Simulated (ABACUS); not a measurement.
**GaHO2 under changes of volume**

One of the cells (7.869 Å³/atom); the others are scaled copies at fixed shape and fractional positions:

```
Ga O H
1.0
     2.96465    0.00000    0.00000
     0.00000    4.33356    0.00000
     0.00000    0.00000    4.90007
Ga O H
2 4 2
Direct
  0.00000 0.77525 0.00125
  0.50000 0.22475 0.50125
  0.50000 0.00880 0.85026
  0.00000 0.99120 0.35026
  0.50000 0.49504 0.14305
  0.00000 0.50496 0.64305
  0.00000 0.69493 0.51875
  0.50000 0.30507 0.01875
```

The cell comes from a database or a generator and needn't be the stable form of this composition.

| Item | Value |
| --- | --- |
| Program | ABACUS 3.10.1 |
| Functional | PBE |
| Potentials or basis | PseudoDojo NC SR 0.4.1 PBE standard |
| Cutoff | 1143 eV |
| Density cutoff | 4572 eV |
| Basis | plane waves |
| k mesh | 9 × 6 × 6 |
| Occupations | fermi-dirac, width 0.05 eV |
| Spin | no spin polarisation |

| volume (Å³/atom) | energy over the lowest point (meV/atom) | pressure (GPa) | gap on the mesh (eV) | largest force (eV/Å) |
| --- | --- | --- | --- | --- |
| 7.397 | 48.61 | 22.6 | 4.16 | 0.749 |
| 7.554 | 29.22 | 16.9 | 3.91 | 0.525 |
| 7.712 | 15.17 | 11.7 | 3.68 | 0.314 |
| 7.869 | 5.93 | 7.1 | 3.46 | 0.121 |
| 8.027 | ? | ? | ? | ? |
| 8.184 | 0.00 | -0.9 | 3.03 | 0.304 |
| 8.341 | 2.50 | -4.3 | 2.83 | 0.465 |

Question: What does the run at 8.027 Å³/atom give?

Answer: Energy over the lowest point 1.01 meV/atom; pressure 2.9 GPa; gap on the mesh 3.24 eV; largest force 0.135 eV/Å.

Worked out: A Birch-Murnaghan fit of order 3 (a polynomial in V^(-2/3)) to the other rows has its minimum at 8.15 Å³/atom with B0 = V·E''(V) = 189 GPa and B' = 4.4 at fixed shape and positions, which overstates the stiffness. It gives 1.01 meV/atom at 8.027 Å³/atom, against the run's 1.01, and -dE/dV = 2.9 GPa, against 2.9. A straight line through the other rows of the gap, of slope -11 eV per unit of ln V (its deformation potential), gives 3.25 eV, against the run's 3.24.

Energies are extrapolated to zero smearing.

Caveats: there are fewer bands than atomic start orbitals, so a level may be missed at k points of high symmetry; an odd mesh through Γ misses points on the zone boundary, where band edges often lie (some runs).

Spin-orbit coupling on Ga is left out.

Time and hardware: 7 timed runs behind this (PBE equation of state; inputs of 8 atoms) took 26 to 33 s of wall time each (median 30 s), on 4 MPI ranks of AMD EPYC 9R45 (Zen 5). Launch command: `OMP_NUM_THREADS=1 mpirun -np 4 abacus > log`. The hosts were shared, so the times are rough.
